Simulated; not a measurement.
**Ga2P3H3O9, one structure, two calculations**

Cell: a Materials Project structure (computed, not necessarily an observed phase), taken as it stands.

```cif
data_structure
_symmetry_space_group_name_H-M 'P 1'
_symmetry_Int_Tables_number 1
_cell_length_a 8.0647
_cell_length_b 8.0647
_cell_length_c 7.3614
_cell_angle_alpha 90.000
_cell_angle_beta 90.000
_cell_angle_gamma 120.000
_cell_volume 414.64
loop_
_atom_site_label
_atom_site_type_symbol
_atom_site_fract_x
_atom_site_fract_y
_atom_site_fract_z
_atom_site_occupancy
Ga1 Ga 0.66667 0.33333 0.04939 1
Ga2 Ga 0.33333 0.66667 0.54939 1
Ga3 Ga 0.33333 0.66667 0.95061 1
Ga4 Ga 0.66667 0.33333 0.45061 1
H5 H 0.83925 0.02101 0.25000 1
H6 H 0.81824 0.83925 0.75000 1
H7 H 0.02101 0.18176 0.75000 1
H8 H 0.97899 0.81824 0.25000 1
H9 H 0.18176 0.16075 0.25000 1
H10 H 0.16075 0.97899 0.75000 1
P11 P 0.31057 0.35858 0.25000 1
P12 P 0.95199 0.31057 0.75000 1
P13 P 0.35858 0.04801 0.75000 1
P14 P 0.64142 0.95199 0.25000 1
P15 P 0.04801 0.68943 0.25000 1
P16 P 0.68943 0.64142 0.75000 1
O17 O 0.51731 0.38659 0.25000 1
O18 O 0.13073 0.51731 0.75000 1
O19 O 0.38659 0.86928 0.75000 1
O20 O 0.61341 0.13073 0.25000 1
O21 O 0.72905 0.56617 0.57468 1
O22 O 0.16287 0.72905 0.07468 1
O23 O 0.56617 0.83713 0.07468 1
O24 O 0.43383 0.16287 0.57468 1
O25 O 0.83713 0.27095 0.57468 1
O26 O 0.27095 0.43383 0.07468 1
O27 O 0.27095 0.43383 0.42532 1
O28 O 0.83713 0.27095 0.92532 1
O29 O 0.43383 0.16287 0.92532 1
O30 O 0.56617 0.83713 0.42532 1
O31 O 0.16287 0.72905 0.42532 1
O32 O 0.72905 0.56617 0.92532 1
O33 O 0.48269 0.61341 0.75000 1
O34 O 0.86928 0.48269 0.25000 1
```

Atoms are numbered from 1 in the order listed; like atoms form one site, named after its first atom.

First run. The numbers come from a DFT calculation (PBE, plane waves and PAW, scalar-relativistic, 420 eV cutoff, Γ-centred 4×4×4 k-points, Fermi–Dirac smearing 0.02 eV).

```json
{"site": "Ga", "atom": "1", "V_zz (10²¹ V/m²)": "0.90", "η": "0.00"}
{"site": "H", "atom": "5", "V_zz (10²¹ V/m²)": "1.73", "η": "0.01"}
{"site": "P", "atom": "11", "V_zz (10²¹ V/m²)": "-3.12", "η": "0.35"}
{"site": "O17", "atom": "17", "V_zz (10²¹ V/m²)": "9.49", "η": "0.75"}
{"site": "O21", "atom": "21", "V_zz (10²¹ V/m²)": "10.84", "η": "0.31"}
```

Second run. The same atoms and settings, except that the functional is r2SCAN and the cutoff is 500 eV.

Problem. What does the second run give?

Solution. 

```
site  atom   V_zz     η  change of V_zz
  Ga     1   0.97  0.00           +0.07
   H     5   1.70  0.00           -0.03
   P    11  -3.04  0.42           +0.08
 O17    17   9.65  0.72           +0.16
 O21    21  10.90  0.32           +0.06
```

The largest change of V_zz is on O17, from 9.49 to 9.65. In per cent, |V_zz| changes by +8 on Ga, -2 on H, -3 on P, +1 to +2 on O (all sites that start above 0.5).

For the second run: At this cell the r2SCAN pressure is -5 GPa, so with r2SCAN the cell would shrink if it were relaxed. The entry's cell may itself be off. The largest force is 0.3 eV/Å, so the atoms aren't at the calculated equilibrium and relaxing them would move these values.

Time and hardware: of two timed runs behind this (inputs of 34 atoms), the shorter took 95 s of wall time and the longer 2.4 min, on one thread of Intel Xeon Platinum 8259CL (Skylake/Cascade Lake). Launch command: `dft run input.yaml --threads 1 --pin off --max-ram 2560MiB --backend cpu --events-out ev --progress --plain --runs-dir out`. The hosts were shared, and the program was a development build.
